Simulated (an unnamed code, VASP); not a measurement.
CdTe: VASP beside the unnamed code

INCAR

```
SYSTEM = CdTe
ALGO = Fast
EDIFF = 1E-6
ENCUT = 520
GGA = PS
ISIF = 2
ISMEAR = 0
LASPH = .True.
LCHARG = .True.
LELF = .True.
LREAL = .False.
LVHAR = .True.
LWAVE = .False.
NBANDS = 26
NELM = 100
PREC = Accurate
SIGMA = 0.05
```

KPOINTS

```
k-points
0
Gamma
  9 9 6
  0 0 0
```

File POSCAR:

```
CdTe
1.0
    4.6332671542      0.0000000000      0.0000000000
   -2.3166335771      4.0125270580      0.0000000000
    0.0000000000      0.0000000000      7.6024321800
Cd Te
2 2
Direct
    0.3333333333      0.6666666667      0.0003645600
    0.6666666667      0.3333333333      0.5003645600
    0.3333333333      0.6666666667      0.3746354400
    0.6666666667      0.3333333333      0.8746354400
```

Input for the unnamed code:

```yaml
crystal:
  lattice:
    - [4.6332671542, 0.0, 0.0]
    - [-2.3166335771, 4.012527058, 0.0]
    - [0.0, 0.0, 7.60243218]
  atoms:
    - { symbol: Cd, position: [0.3333333333, 0.6666666667, 0.00036456] }
    - { symbol: Cd, position: [0.6666666667, 0.3333333333, 0.50036456] }
    - { symbol: Te, position: [0.3333333333, 0.6666666667, 0.37463544] }
    - { symbol: Te, position: [0.6666666667, 0.3333333333, 0.87463544] }
basis:
  ecutwfc: 420
kpoints:
  mp_grid: { grid: [9, 9, 6] }
hamiltonian:
  xc: pbesol
scf:
  occupations: { method: gaussian, width: 0.05 }
output:
  forces: true
  stress: true
  eigenvalues: true
```

Measurements of this composition are mostly on another form, of space group No. 216.

Alike in both runs: task single point; functional PBEsol; k mesh 9 × 9 × 6; occupations gaussian, width 0.05 eV; no spin polarisation.

|  | VASP | unnamed code |
| --- | --- | --- |
| version | VASP 6.6.1 | unnamed code |
| potentials or method | VASP PAW PBE potentials, release 64 (Cd, Te) | scalar-relativistic, plane waves, PAW |
| plane-wave cutoff (eV) | 520 | 420 |
| valence electrons in the cell | 36 | 72 |

|  | VASP | unnamed code | unnamed code less VASP |
| --- | --- | --- | --- |
| gap on the k mesh at the Fermi level (eV) | 0.59 | 0.59 | 0.000 |
| least direct gap on the mesh (eV) | 0.59 | 0.59 | 0.000 |
| pressure (GPa) | -1.1 | -1.3 | -0.13 |
| rms of the force components (eV/Å) | 0.003 | 0.004 | +0.0007 |

Atom by atom the forces differ by 0.001 eV/Å (rms over components). The two sets of potentials don't hold the same shells in valence.

Caveats: the PAW data sets were made with another functional, which shifts forces and pressure a little (VASP); spin-orbit coupling is left out, which moves the levels of the heavy elements. A hybrid or GW would open this gap; PBEsol tends to underestimate it.

Time and hardware:

- unnamed code: 16 s of wall time on 1 thread (processor not recorded), started by `dft run input.yaml --threads 1 --pin off --max-ram 1228MiB --backend cpu --events-out ev --progress --plain --runs-dir out`.

Each time is that of a single run on a shared host, so it is rough. A run may also have computed things that aren't shown. The unnamed code was a development build.
